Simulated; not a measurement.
# WO3 (P4/nmm): further runs

Aim: see how the results for WO3 move with the level of theory and the settings. Levels: BLYP+D3(BJ), PBEsol+D4. Tasks: relaxation of cell and atoms.

Program: an electronic-structure code. These are calculated values, not measurements. Logs are shortened: lines on timing, memory, paths and dates and some standing lists are left out, and cuts for length are marked.

**1. The crystal as given**

The structure is tetragonal, space group P4/nmm (No. 129). The conventional cell has a = 5.303 Å, b = 5.303 Å, c = 3.935 Å, α = 90.00°, β = 90.00°, γ = 90.00°. W (site symmetry 4mm) has 5 O at 1.73 to 1.89 Å as nearest neighbours. O (site symmetry 4mm) has 1 W at 1.73 Å as nearest neighbours. O (site symmetry 2/m) is surrounded by 2 W at 1.89 Å.

**2. Relaxation of cell and atoms, BLYP+D3(BJ)**

input.yaml reads:

```yaml
crystal:
  lattice:
    - [5.3031, 0.0, 0.0]
    - [0.0, 5.3031, 0.0]
    - [0.0, 0.0, 3.9348]
  atoms:
    - { symbol: W, position: [0.0, 0.5, 0.0664] }
    - { symbol: W, position: [0.5, 0.0, 0.9336] }
    - { symbol: O, position: [0.0, 0.5, 0.506] }
    - { symbol: O, position: [0.5, 0.0, 0.494] }
    - { symbol: O, position: [0.25, 0.25, 0.0] }
    - { symbol: O, position: [0.75, 0.25, 0.0] }
    - { symbol: O, position: [0.75, 0.75, 0.0] }
    - { symbol: O, position: [0.25, 0.75, 0.0] }
hamiltonian:
  xc: blyp
  pseudopotentials: { kind: paw }
  dispersion: d3bj
kpoints:
  mp_grid: { grid: [5, 5, 7] }
scf:
  occupations: { method: fermi_dirac, width: 0.05 }
output:
  forces: true
  stress: true
  eigenvalues: true
relax:
  f_tol: 0.01
  max_steps: 40
  cell: { stress_tol: 0.05 }
```

Potentials or basis: built-in PAW.

The run is started by

```sh
$ dft run input.yaml --threads 4 --pin off --max-ram 11264MiB --backend cpu --events-out ev --progress --plain --runs-dir out
```

Standard output:

```text
Warning: RAYON_NUM_THREADS=4 ignored (pool sized by the plan → 4); use --threads N
Engine: dft, aarch64-unknown-linux-gnu
Pseudopotentials: kind: paw
Pseudopotential: W, paw, valence charge 14, recommended cutoff 420 eV (normal), W.paw
Pseudopotential: O, paw, valence charge 6, recommended cutoff 420 eV (normal), O.paw
Functional definition: BLYP
  parameter beta = 0.0042
  parameter a = 0.04918
  parameter b = 0.132
  parameter c = 0.2533
  parameter d = 0.349
  exchange = b88_x(beta = beta)
  correlation = lyp_c(a = a, b = b, c = c, d = d)
Crystal: 8 atoms, lattice volume = 110.658 Å³
Basis set: ecut = 420 eV, 2141 PW (Γ), exchange–correlation on 72×72×54 points (8 copies of the dense FFT grid, shifted against one another)
Bands: 40, of which v1, the nominal top of the filled ones, is band 32 counted from 1 (31 counted from 0)
Symmetry: 16 space group operations
Space group: P4/nmm (ITA 129), of the structure as read, at distance tolerance 4.8e-5 Å
k-points: 24 of 175
Non-local potential: W, projectors of the file, l = 0: 3, l = 1: 2, l = 2: 2, l = 3: 1
Non-local potential: O, projectors of the file, l = 0: 2, l = 1: 2, l = 2: 1
PAW form: soft (Blöchl's): semilocal exchange-correlation on the pseudo side does not see the compensation charge
PAW frozen core: W, regenerated for the run's functional, and the local potential with it (the file was generated under x = pbe(κ = 0.804, μ = 0.2195149727645171), c = pbe(β = 0.06672455060314922))
PAW frozen core: O, regenerated for the run's functional, and the local potential with it (the file was generated under x = pbe(κ = 0.804, μ = 0.2195149727645171), c = pbe(β = 0.06672455060314922))
PAW one-centre angular grid: W, 590 points (default); XC on 64 Gauss nodes
PAW one-centre angular grid: O, 110 points (default); XC on 64 Gauss nodes
Initial density: superposition of atomic densities (neutral atoms: chi_scale 0, normalization atom), corrected by the library's trained network
Initial wavefunctions: pseudopotential atomic-orbital guess
Functional: x = b88, c = lyp
SCF iter   1: F=—  HF=-24240.331973 eV  |F-HF|=—  |Δ(HF+E_count)|=         —  Δρ=2.05e-2  dr2=3.48e-1  ethr=1.77e-3  ⟨swp⟩=6.0  Hψ=3882  notcnv=0  defer=2
preconditioner: auto → Resta (q_TF=auto, 2.490 Å⁻¹)  ε∞=5.4  [insulator: Δε(μ)=0.977 eV  Ē_g=11.658 eV  σ=0.050 eV  W_gap=1.00  n_scr=30 (ndim 8)  ℏωp=24.5 eV  f_vac=0.199  D(μ)=0.00/eV (n_scr^D=0)  ε∞_Penn≈5.4]
SCF iter   2: F=—  HF=-24240.261842 eV  |F-HF|=—  |Δ(HF+E_count)|=   7.01e-2  Δρ=6.65e-3  dr2=5.09e-2  ethr=5.44e-4  ⟨swp⟩=2.0  Hψ=1757  notcnv=0  defer=42
SCF iter   3: F=—  HF=-24240.251969 eV  |F-HF|=—  |Δ(HF+E_count)|=   9.87e-3  Δρ=1.53e-3  dr2=1.44e-3  ethr=7.95e-5  ⟨swp⟩=2.0  Hψ=1508  notcnv=0  defer=42
SCF iter   4: F=—  HF=-24240.251950 eV  |F-HF|=—  |Δ(HF+E_count)|=   1.96e-5  Δρ=6.66e-4  dr2=3.09e-4  ethr=2.25e-6  ⟨swp⟩=2.1  Hψ=1650  notcnv=0  defer=42
SCF iter   5: F=—  HF=-24240.251919 eV  |F-HF|=—  |Δ(HF+E_count)|=   3.08e-5  Δρ=1.70e-4  dr2=2.73e-5  ethr=4.83e-7  ⟨swp⟩=2.0  Hψ=1433  notcnv=0  defer=42
SCF iter   6: F=—  HF=-24240.252622 eV  |F-HF|=—  |Δ(HF+E_count)|=   7.03e-4  Δρ=3.57e-5  dr2=1.24e-6  ethr=4.26e-8  ⟨swp⟩=2.1  Hψ=1528  notcnv=0  defer=42
SCF iter   7: F=—  HF=-24240.252622 eV  |F-HF|=—  |Δ(HF+E_count)|=   3.96e-7  Δρ=8.51e-6  dr2=1.01e-7  ethr=1.94e-9  ⟨swp⟩=2.1  Hψ=1280  notcnv=0  defer=42
SCF iter   8: F=-24240.252622 eV  HF=-24240.252622 eV  |F-HF|=7.09e-10  |Δ(HF+E_count)|=   4.44e-8  Δρ=1.84e-6  dr2=5.62e-9  ethr=1.56e-10  ⟨swp⟩=9.9  Hψ=3619  notcnv=0
WARN: dispersion: an atom stands within reach of a switch of its C6 between two reference coordination numbers of its element: through that C6 alone, e_disp changes by 0.025 eV or more while the distances to its neighbours run over a stretch of 0.05 Å that contains this geometry (sites counted from 0 in the run's list of atoms or, in a supercell that it derives, in that cell's: here a list of 8) — site 0 (W): coordination number 6.478 (about 6.32 to 6.63 with every neighbour 0.05 Å farther or nearer), switch near 6.422 between the references 10.915 (weight 0.98) and 1.929 (weight 0.02), e_disp changing by some 0.24 eV; site 1 (W): coordination number 6.478 (about 6.32 to 6.63 with every neighbour 0.05 Å farther or nearer), switch near 6.422 between the references 10.915 (weight 0.98) and 1.929 (weight 0.02), e_disp changing by some 0.24 eV; some 0.49 eV in sum. This is how the published method behaves, and the energy and the forces stay consistent. Where you compare this geometry's total energy with another's, compare their components.e_disp too, and, where the geometries are yours to choose, keep both on one side of the switch, which a site's coordination number tells: a relaxation that ends in reach of it can search the other side under relax.adjacent_minimum: search, except where no move that the cell, the constraints and the symmetry allow carries the atom there
SCF 1 converged in 8 iterations: F = -24240.252622 eV  dr2 = 5.62e-9
relax step   1: F+E_penalty+E_count = -24240.25262232 eV  Δ(F+E_penalty+E_count) = +0.000e0 eV  max|allowed force component| = 1.129e0 eV/Å  Δτ_max = 0.0000 Å  P = +10.917 GPa  Ω = 110.658 Å³  (8 SCF iters, dr2 threshold 1.00e-7 eV, accepted)
Crystal: 8 atoms, lattice volume = 116.276 Å³
[... 107 lines left out ...]
iter 1 solved again at ethr=3.21e-8 eV; its pass at ethr=3.10e-3 eV (dr2=2.06e-5 eV) is discarded
SCF iter   1: F=—  HF=-24240.821388 eV  |F-HF|=—  |Δ(HF+E_count)|=         —  Δρ=3.84e-5  dr2=1.31e-7  ethr=3.21e-8  ⟨swp⟩=4.0  Hψ=7027  notcnv=0
preconditioner: auto → Resta (q_TF=auto, 2.476 Å⁻¹)  ε∞=5.6  [insulator: Δε(μ)=0.639 eV  Ē_g=11.196 eV  σ=0.050 eV  W_gap=1.00  n_scr=30 (ndim 8)  ℏωp=24.0 eV  f_vac=0.204  D(μ)=0.01/eV (n_scr^D=0)  ε∞_Penn≈5.6]
SCF iter   2: F=—  HF=-24240.822160 eV  |F-HF|=—  |Δ(HF+E_count)|=   7.71e-4  Δρ=2.01e-5  dr2=8.42e-8  ethr=2.04e-10  ⟨swp⟩=3.0  Hψ=2341  notcnv=0
SCF iter   3: F=—  HF=-24240.822168 eV  |F-HF|=—  |Δ(HF+E_count)|=   8.32e-6  Δρ=1.35e-5  dr2=8.34e-9  ethr=1.32e-10  ⟨swp⟩=2.0  Hψ=1375  notcnv=0
SCF iter   4: F=—  HF=-24240.822177 eV  |F-HF|=—  |Δ(HF+E_count)|=   9.47e-6  Δρ=3.91e-6  dr2=1.18e-9  ethr=1.30e-11  ⟨swp⟩=2.0  Hψ=1436  notcnv=0
SCF iter   5: F=—  HF=-24240.822178 eV  |F-HF|=—  |Δ(HF+E_count)|=   8.87e-7  Δρ=3.30e-7  dr2=1.51e-10  ethr=1.85e-12  ⟨swp⟩=2.0  Hψ=1504  notcnv=0
SCF iter   6: F=-24240.822178 eV  HF=-24240.822178 eV  |F-HF|=1.46e-10  |Δ(HF+E_count)|=   1.99e-9  Δρ=1.70e-7  dr2=2.71e-11  ethr=1.00e-12  ⟨swp⟩=5.5  Hψ=3466  notcnv=0
WARN: dispersion: an atom stands within reach of a switch of its C6 between two reference coordination numbers of its element: through that C6 alone, e_disp changes by 0.025 eV or more while the distances to its neighbours run over a stretch of 0.05 Å that contains this geometry (sites counted from 0 in the run's list of atoms or, in a supercell that it derives, in that cell's: here a list of 8) — site 0 (W): coordination number 6.345 (about 6.19 to 6.50 with every neighbour 0.05 Å farther or nearer), switch near 6.422 between the references 1.929 (weight 1.00) and 10.915 (weight 0.00), e_disp changing by some 0.24 eV; site 1 (W): coordination number 6.345 (about 6.19 to 6.50 with every neighbour 0.05 Å farther or nearer), switch near 6.422 between the references 1.929 (weight 1.00) and 10.915 (weight 0.00), e_disp changing by some 0.24 eV; some 0.47 eV in sum. This is how the published method behaves, and the energy and the forces stay consistent. Where you compare this geometry's total energy with another's, compare their components.e_disp too, and, where the geometries are yours to choose, keep both on one side of the switch, which a site's coordination number tells: a relaxation that ends in reach of it can search the other side under relax.adjacent_minimum: search, except where no move that the cell, the constraints and the symmetry allow carries the atom there
SCF 11 converged in 6 iterations: F = -24240.822178 eV  dr2 = 2.71e-11
relax step  11: F+E_penalty+E_count = -24240.82217820 eV  Δ(F+E_penalty+E_count) = -3.263e-4 eV  max|allowed force component| = 6.980e-4 eV/Å  Δτ_max = 0.0000 Å  P = +0.005 GPa  Ω = 114.462 Å³  stress off target by 8.38e-3 GPa  SCF on the basis re-selected at this cell (its energy is not comparable with the rows above)  (6 SCF iters)
basis re-selected at this cell: Δ(F+E_penalty+E_count) = -3.263e-4 eV, ΔP = +0.003 GPa vs the last step (what re-selecting the basis moved, of the pressure what is left beyond the Pulay correction that the steps carried, after the strain that the cell walked since its last selection, with what the two solves' SCF thresholds leave and, on support functions, any second-order correction that the steps lacked; it is no measure of the basis error at this ecutwfc). This SCF's stress stands 8.38e-3 GPa from its target on what of the cell is left free (relax.cell.stress_tol is 5.00e-2 GPa) and its largest allowed force component is 6.98e-4 eV/Å (relax.f_tol is 1.00e-2 eV/Å): within both
SCF converged after 6 iterations
Free energy (F): -24240.822178 eV
Harris-Foulkes:  -24240.822178 eV  (|F-HF|=1.46e-10)
Internal energy: -24240.822076 eV  (E = F + TS)
E sigma→0 (E₀):  -24240.822127 eV
Entropy (-TS):   -0.000102 eV (-0.013 meV/atom)
Fermi energy:    6.342435 eV
--- Per-component energies (eV) ---
  E_band       = -707.318351
  E_kinetic    = 1937.732920
  E_local      = -5529.289446  (includes V_loc(G=0)·N_el)
  E_nonlocal   = 287.503961
  E_hartree    = 2038.838359
  E_xc         = -958.574521
  E_vxc        = -1016.959669  (∫ρ·V_xc dr)
  E_paw        = -18144.487216  (= ΣΔE_a)
  E_vpaw       = -463.997941  (= ΣTr[D̂ρ^β])
  E_aug_tail   = 0.014995  (compensation charges beyond the density's cutoff)
  E_ewald      = -3869.981829
  E_disp       = -2.975839  (pairwise vdW)
  E_core_change = 0.396540  (= ΣΔE_core)
  E_smearing   = -0.000102  (= −TS)
  E_closure    = 0.000000  (closes the sum)
  Σ components = -24240.822178   (vs F -24240.822178, Δ=0.00e0)
--- Forces (eV/Å), atoms counted from 1 ---
  atom   1  W      0.00000000     0.00000000     0.00069797
  atom   2  W      0.00000000     0.00000000    -0.00069797
  atom   3  O      0.00000000     0.00000000    -0.00006514
  atom   4  O      0.00000000     0.00000000     0.00006514
  atom   5  O     -0.00000000    -0.00000000     0.00000000
  atom   6  O      0.00000000     0.00000000     0.00000000
  atom   7  O      0.00000000     0.00000000     0.00000000
  atom   8  O     -0.00000000     0.00000000     0.00000000
  max |Σ_I F_I| component: 1.36e-20 eV/Å
--- Stress (GPa, compression-positive) ---
        0.002653       0.000000       0.000000
        0.000000       0.002653       0.000000
        0.000000       0.000000       0.008380
  P = ⅓ Tr σ = 0.0046 GPa (0.046 kbar)
--- Band table (eV; the first three rows and the last of 24) ---
  k-point 0: bands = ["-68.8724", "-68.8720", "-33.1515", "-33.1482", "-33.0961", "-33.0961", "-33.0327", "-33.0327", "-12.2850", "-11.5117", "-11.4924", "-11.3345", "-10.4102", "-10.4102", "-0.9629", "-0.6812", "0.5791", "1.9914", "1.9914", "2.7799", "3.1747", "3.1747", "3.2945", "3.2945", "3.3928", "4.4146", "4.4146", "4.4240", "4.8357", "4.9055", "4.9055", "6.0143", "6.6587", "7.6927", "7.6927", "10.6149", "10.8903", "10.8903", "11.2079", "11.3021"]
  k-point 1: bands = ["-68.8724", "-68.8720", "-33.1583", "-33.1548", "-33.0957", "-33.0957", "-33.0324", "-33.0324", "-12.2271", "-11.4900", "-11.3605", "-11.2396", "-10.4074", "-10.4074", "-0.9634", "-0.6811", "0.5925", "1.6150", "1.6150", "2.0769", "2.6262", "3.1064", "3.1064", "3.3684", "3.3684", "4.2191", "4.6184", "4.6184", "4.7984", "4.9054", "4.9054", "6.0144", "6.6602", "8.1084", "8.1084", "10.9540", "10.9540", "11.2058", "11.3021", "11.4482"]
  k-point 2: bands = ["-68.8723", "-68.8720", "-33.1733", "-33.1695", "-33.0949", "-33.0949", "-33.0317", "-33.0317", "-12.1243", "-11.4844", "-11.0020", "-10.9639", "-10.4012", "-10.4012", "-0.9632", "-0.6809", "0.6236", "0.7343", "1.0622", "1.0622", "1.1035", "2.9058", "2.9058", "3.2842", "3.2842", "3.9859", "4.7160", "4.8767", "4.8767", "5.2114", "5.2114", "6.0174", "6.6629", "8.9562", "8.9562", "11.1511", "11.1511", "11.2017", "11.3016", "12.6251"]
  k-point 23: bands = ["-68.8721", "-68.8721", "-33.1835", "-33.1831", "-33.0977", "-33.0916", "-33.0341", "-33.0281", "-11.7610", "-11.6418", "-10.6871", "-10.6788", "-10.5752", "-10.4314", "-0.8419", "-0.5200", "-0.1079", "-0.0793", "0.6894", "0.7996", "2.1999", "2.4354", "2.6619", "2.7446", "3.1057", "3.6221", "4.1186", "4.2741", "4.4630", "4.5688", "5.5308", "5.5828", "9.6171", "9.6692", "9.7389", "10.0054", "11.1380", "11.3752", "12.4898", "13.1080"]
--- Relaxed structure (9 steps of the walk, 9 accepted, 2 SCFs on fresh bases) ---
  F+E_penalty+E_count = -24240.82217820 eV   max|allowed force component| = 6.980e-4 eV/Å   (the final SCF, on the basis selected at the relaxed cell)
  cell:  # Å, volume = 114.4615 Å³
    - [5.342150132837744, -4.155017997737305e-34, 0.0]
    - [-4.088537709773508e-34, 5.342150132837744, 0.0]
    - [0.0, 0.0, 4.010765996232484]
  atoms:
    - { symbol: W, position: [-5.0095552278070754e-36, 0.5, 0.07139579116085763] }
    - { symbol: W, position: [0.5, 8.130552467078029e-36, 0.9286042088391423] }
    - { symbol: O, position: [8.325614794532465e-36, 0.5, 0.5091917123523341] }
    - { symbol: O, position: [0.5, 7.208439646384337e-36, 0.4908082876476659] }
    - { symbol: O, position: [0.25, 0.25, 3.4442734461901e-21] }
    - { symbol: O, position: [0.75, 0.25, 3.4442734461901e-21] }
    - { symbol: O, position: [0.75, 0.75, 3.4442734461901e-21] }
    - { symbol: O, position: [0.25, 0.75, 3.4442734461901e-21] }
```

Run time: 22 s. Hardware: 4 threads of Arm Neoverse V1, shared host; peak memory 0.47 GiB.

What came out:

| Item | Value |
| --- | --- |
| Free energy | -24240.8222 eV |
| Relaxed volume | 14.31 Å³/atom |
| Relaxed cell | a = 5.342 Å, b = 5.342 Å, c = 4.011 Å, α = 90.00°, β = 90.00°, γ = 90.00° |
| Space group after relaxing (to 0.05 Å) | P4/nmm (No. 129) |
| Energy gained by relaxing | 71.2 meV/atom |
| Ionic steps | 11 |
| Pressure after relaxing | 0.0 GPa |
| Band gap on the k mesh | 0.64 eV, indirect (least direct gap 0.64 eV) |

Step by step:
```tsv
step	energy change (eV)	largest force (eV/Å)	volume (Å³)
1	0.0000	1.1294	110.66
2	-0.5143	0.0375	116.28
3	-0.5466	0.0682	114.56
4	-0.5482	0.0317	114.30
5	-0.5480	0.0108	114.39
6	-0.5481	0.0109	114.37
7	-0.5481	0.0008	114.37
8	-0.5696	0.0011	114.37
9	-0.5693	0.0027	114.44
10	-0.5692	0.0007	114.46
11	-0.5696	0.0007	114.46
```

Final structure:
```cif
data_structure
_symmetry_space_group_name_H-M 'P 1'
_symmetry_Int_Tables_number 1
_cell_length_a 5.3422
_cell_length_b 5.3422
_cell_length_c 4.0108
_cell_angle_alpha 90.000
_cell_angle_beta 90.000
_cell_angle_gamma 90.000
_cell_volume 114.46
loop_
_atom_site_label
_atom_site_type_symbol
_atom_site_fract_x
_atom_site_fract_y
_atom_site_fract_z
_atom_site_occupancy
W1 W 0.00000 0.50000 0.07140 1
W2 W 0.50000 0.00000 0.92860 1
O1 O 0.00000 0.50000 0.50919 1
O2 O 0.50000 0.00000 0.49081 1
O3 O 0.25000 0.25000 0.00000 1
O4 O 0.75000 0.25000 0.00000 1
O5 O 0.75000 0.75000 0.00000 1
O6 O 0.25000 0.75000 0.00000 1
```

Levels at points of the mesh, in eV from the valence-band top:
```tsv
k point	band 28	band 29	band 30	band 31	band 32	band 33	band 34	band 35	band 36	band 37
(0.00, 0.00, 0.00)	-1.60	-1.18	-1.11	-1.11	-0.01	0.64	1.67	1.67	4.60	4.87
```

Caveat: odd divisions of the mesh miss points on the zone boundary, where band edges often lie, so the gap on the mesh can be too wide; the plane-wave basis is chosen anew once the cell has moved, so the energies of steps on either side of that aren't comparable; the pressure holds a Pulay correction of +0.8 GPa for the finite cutoff; spin-orbit coupling is left out, which moves the levels of the heavy elements; the PAW data sets come from PBE, with cores solved anew for the run's functional, which leaves a small shift of forces and pressure. A k mesh can miss the band edges.

(Part 1 of 2 ends here.)
